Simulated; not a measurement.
**Ba: the effect of functional**

Crystal: Ba.

```
Ba
1.0
    -2.50650    2.50650    2.50650
     2.50650   -2.50650    2.50650
     2.50650    2.50650   -2.50650
Ba
1
Direct
  0.00000 0.00000 0.00000
```

Alike in all runs:

| Item | Value |
| --- | --- |
| Program | unnamed code |
| Task | band structure |
| Potentials or basis | all-electron LAPW, scalar-relativistic |
| Cutoff | 74 eV (chosen from the basis error) |
| Basis error allowed | 0.001 eV/atom |
| k mesh | 8 × 8 × 8 |
| Occupations | fermi-dirac, width 0.05 eV |
| Spin | no spin polarisation |

Task: One run gave: pressure -0.7 GPa. Which functional did it use?
A. r2SCAN
B. PBEsol
C. LDA

Result: B.

| functional | pressure (GPa) |
| --- | --- |
| PBEsol | -0.7 |
| LDA | -1.3 |
| r2SCAN | 0.3 |

Runs at the PBE level aren't shown here.

Run times: 3 timed runs behind this needed 2.2 to 3.3 s of wall time each, on one thread of Intel Xeon Platinum 8488C (Sapphire Rapids). The hosts were shared, so the times are rough. The program was a development build.
